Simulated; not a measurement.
## Levels of theory for Sr4Tl2CO9 (Imm2)

All numbers come from an electronic-structure code. Non-magnetic throughout; all numbers are computed.

A 16-atom cell of Sr4Tl2CO9 (Imm2) from a materials database, relaxed with r2SCAN. The symmetry is Imm2 (No. 44, orthorhombic); conventional cell a = 5.047 Å, b = 18.715 Å, c = 5.022 Å, 14.82 Å³ an atom. Sr has 7 O at 2.55–2.64 Å; Sr has 8 O at 2.52–2.86 Å; Tl has 6 O at 2.09–2.52 Å; C has 3 O at 1.28–1.29 Å; O has 1 Tl at 2.09 Å and 4 Sr at 2.55–2.60 Å; O has 4 Tl at 2.51–2.52 Å and 2 Sr at 2.60–2.62 Å; O has 1 Tl at 2.11 Å and 4 Sr at 2.55–2.56 Å; O has 1 C at 1.29 Å and 4 Sr at 2.64–2.86 Å (further sites aren't listed).

```cif
data_structure
_symmetry_space_group_name_H-M 'Imm2'
_symmetry_Int_Tables_number 44
_cell_length_a 5.0474
_cell_length_b 18.7154
_cell_length_c 5.0219
_cell_angle_alpha 90.000
_cell_angle_beta 90.000
_cell_angle_gamma 90.000
_cell_volume 474.39
loop_
_atom_site_label
_atom_site_type_symbol
_atom_site_symmetry_multiplicity
_atom_site_Wyckoff_symbol
_atom_site_fract_x
_atom_site_fract_y
_atom_site_fract_z
_atom_site_occupancy
Sr1 Sr 4 d 0.00000 0.61071 0.52123 1
Sr2 Sr 4 d 0.50000 0.61038 0.03175 1
Tl1 Tl 4 d 0.50000 0.75250 0.52303 1
C1 C 2 a 0.00000 0.00000 0.98900 1
O1 O 4 d 0.50000 0.64092 0.52747 1
O2 O 4 d 0.00000 0.74985 0.52226 1
O3 O 4 d 0.00000 0.63454 0.02108 1
O4 O 4 c 0.21943 0.00000 0.85782 1
O5 O 2 a 0.00000 0.00000 0.24472 1
```

Band edges at fixed r2SCAN geometry:

| level | k mesh | gap (eV) | kind | edges | least direct gap (eV) |
| --- | --- | --- | --- | --- | --- |
| PBE | 8×8×8 | 1.46 | indirect | R → Γ | 2.25 |
| PBE+SOC | 8×8×8 | 1.45 | indirect | R → Γ | 2.25 |
| r2SCAN | 8×8×8 | 1.75 | indirect | R → Γ | 2.64 |
| HSE06 | 4×4×4 | 2.51 | indirect | R → Γ | 3.58 |
| PBE0 | 4×4×4 | 3.22 | indirect | R → Γ | 4.30 |

PBE: smearing of 0.02 eV; the others have fixed occupations.
Wave cutoffs: 420 eV, 500 eV (r2SCAN).

With HSE06 the valence top lies at R and the conduction bottom at Γ, 2.51 eV higher; the smallest vertical gap, at Γ, is 3.58 eV. Spin-orbit coupling changes the PBE gap by -0.01 eV, to 1.45 eV.

r2SCAN covers 28 % of the step from PBE to HSE06. Spin-orbit coupling moves the least or the direct gap by up to 0.01 eV, so it can be left out where a tenth of an eV counts. Among these functionals the gap stays indirect.

Only the levels marked +SOC include spin-orbit coupling.

Timing: 7 timed runs behind this (inputs of 16 atoms) took 26 s to 7.1 min of wall time each (median 2.2 min), on one NVIDIA H100 GPU, with 2 threads of AMD EPYC 7R13 (Zen 3). Among them: r2SCAN single point, 26 s; PBE band structure, 58 s; PBE0 single point, 2.2 min; r2SCAN relaxation, 2.6 min; HSE06 single point, 2.7 min; PBE relaxation, 7.1 min. Each time covers all that its run computed. The hosts were shared, and the program was a development build.
